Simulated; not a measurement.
Computed with an electronic-structure code, DFT, PBE, PAW with the program's default frozen-core files, scalar-relativistic.

Each compound is held at the geometry listed; prototypes and MP cells needn't be known phases (conventional cell, sites, settings):

TiSi2: Fddd, a = 4.77 Å, b = 8.24 Å, c = 8.52 Å, α = 90.00°, β = 90.00°, γ = 90.00°; Ti 8b (0.750 0.250 0.250), Si 16f (0.750 0.583 0.250); COD 1010453, reported, may be off; 8×8×8 k mesh, smearing 0.08 eV, no spin
Si2Mo: I4/mmm, a = 3.20 Å, b = 3.20 Å, c = 7.86 Å, α = 90.00°, β = 90.00°, γ = 90.00°; Si 4e (0.000 0.000 0.333), Mo 2a (0.000 0.000 0.000); COD 1010282, reported, may be off; 12×12×16 k mesh, smearing 0.03 eV, no spin
SrGaSiH: P3m1, a = 4.19 Å, b = 4.19 Å, c = 5.00 Å, α = 90.00°, β = 90.00°, γ = 120.00°; Sr 1a (0.000 0.000 0.000), Ga 1c (0.667 0.333 0.549), Si 1b (0.333 0.667 0.444), H 1c (0.667 0.333 0.903); COD 4124020, reported; 7×7×5 k mesh, smearing 0.02 eV, no spin
Si2W: I4/mmm, a = 3.21 Å, b = 3.21 Å, c = 7.88 Å, α = 90.00°, β = 90.00°, γ = 90.00°; Si 4e (0.000 0.000 0.333), W 2a (0.000 0.000 0.000); COD 1010283, reported, may be off; 11×11×14 k mesh, smearing 0.05 eV, no spin
CaGaSiH: P3m1, a = 4.09 Å, b = 4.09 Å, c = 4.76 Å, α = 90.00°, β = 90.00°, γ = 120.00°; Ca 1b (0.333 0.667 0.000), Ga 1a (0.000 0.000 0.557), Si 1c (0.667 0.333 0.434), H 1a (0.000 0.000 0.925); COD 4124017, reported; 7×7×5 k mesh, smearing 0.03 eV, no spin
SrAlSiH: P3m1, a = 4.23 Å, b = 4.23 Å, c = 4.96 Å, α = 90.00°, β = 90.00°, γ = 120.00°; Sr 1a (0.000 0.000 0.000), Al 1c (0.667 0.333 0.460), Si 1b (0.333 0.667 0.555), H 1c (0.667 0.333 0.108); MP-relaxed cell mp-570485; 7×7×5 k mesh, smearing 0.02 eV, no spin

Semilocal functionals give too small gaps and can close them; gaps under 0.4 eV may also close off the mesh.

No spin–orbit coupling, which matters for the heavy atoms here.

The table gives the Bader charge on Si.

```json
{"compound": "TiSi2 (Fddd)", "charge": "?", "gap": "none"}
{"compound": "Si2Mo (I4/mmm)", "charge": "-0.07 e", "gap": "none"}
{"compound": "SrGaSiH (P3m1)", "charge": "-0.91 e", "gap": "0.47 eV"}
{"compound": "Si2W (I4/mmm)", "charge": "-0.05 e", "gap": "none"}
{"compound": "CaGaSiH (P3m1)", "charge": "-0.89 e", "gap": "0.26 eV"}
{"compound": "SrAlSiH (P3m1)", "charge": "?", "gap": "0.64 eV"}
```

(1) Fill in "charge" for the row "TiSi2 (Fddd)".

(2) Give the missing entry: row "SrAlSiH (P3m1)", column "charge".

## Answers

(1) -0.57 e.

(2) -2.27 e.

Timing: 6 timed runs behind this (inputs of 3 to 6 atoms) took 31 to 85 s of wall time each (median 40 s), on 1 to 2 threads of Intel Xeon 6975P-C (Granite Rapids), where recorded. Some hosts were shared, so the times are rough. The program was a development build.
